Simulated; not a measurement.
Ga2AsP: the effect of functional

Ga2AsP:

```xyz
4
Lattice="1.9910 1.1495 6.5017 -1.9910 1.1495 6.5017 0.0000 -2.2990 6.5017" Properties=species:S:1:pos:R:3 pbc="T T T"
As    0.0000    0.0000   17.0683
Ga    0.0000    0.0000    9.7040
Ga    0.0000    0.0000    0.0477
P     0.0000    0.0000    7.3140
```

The cell comes from a database or a generator and needn't be the stable form of this composition.

The cell isn't the ideal one: volume scaled by 1.04.

Alike in all runs:

```yaml
Program: an electronic-structure code
Task: single point
Potentials_or_basis: all-electron LAPW, scalar-relativistic
Cutoff: 289 eV (chosen from the basis error)
Basis_error_allowed: 0.002 eV/atom
k_mesh: 8 × 8 × 8
Occupations: fermi-dirac, width 0.05 eV
Spin: no spin polarisation
```

| functional | gap on the mesh (eV) | pressure (GPa) | largest force (eV/Å) |
| --- | --- | --- | --- |
| LDA | ? | ? | ? |
| PBEsol | 0.65 | -3.1 | 0.01 |
| r2SCAN | 1.19 | -2.8 | 0.02 |

What does the run with functional LDA give?

gap on the mesh 0.50 eV; pressure -5.0 GPa; largest force 0.02 eV/Å.

A k mesh can miss the band edges.

Wall times with 4 atoms in the input: r2SCAN single point, 68 s; PBEsol single point, 69 s; LDA single point, 73 s. They ran on 2 threads of Arm Neoverse V2. Each time covers all that its run computed. The hosts were shared with other jobs. The program was a development build.
